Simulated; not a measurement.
# InGaAs$_{2}$: iterations to self-consistency

Computed with an electronic-structure code, DFT r2SCAN, scalar-relativistic, plane waves, PAW.

```
CELL_PARAMETERS angstrom
2.11442 1.22076 6.90051
-2.11442 1.22076 6.90051
0.00000 -2.44152 6.90051
ATOMIC_POSITIONS crystal
In 0.62486 0.62486 0.62486
Ga 0.12479 0.12479 0.12479
As 0.00475 0.00475 0.00475
As 0.49560 0.49560 0.49560
```

- plane-wave cutoff: 500 eV
- Γ-centred k-mesh: 12×12×12
- occupation rule: Gaussian smearing, 0.1 eV
- spin treatment: unpolarised

Each run starts from superposed atomic densities and uses the program's default quasi-Newton mixer with a history of 8 with its automatic preconditioner, at most 120 iterations and the default threshold on the density residual; only the mixing step differs.

| mixing step | iterations | converged | density residual (eV) at iterations 1, 3, 5 |
| --- | --- | --- | --- |
| 0.05 | 13 | yes | 1.7 0.075 0.0046 |
| 0.2 | 9 | yes | 1.7 0.043 0.00058 |
| 0.6 | 9 | yes | 1.7 0.034 0.00055 |
| 1 | 9 | yes | 1.7 0.038 0.001 |

Cost: 4 runs of about 21 core-minutes in all, on Intel Xeon Processor @ 2.50GHz (Skylake/Cascade Lake) (shared hosts).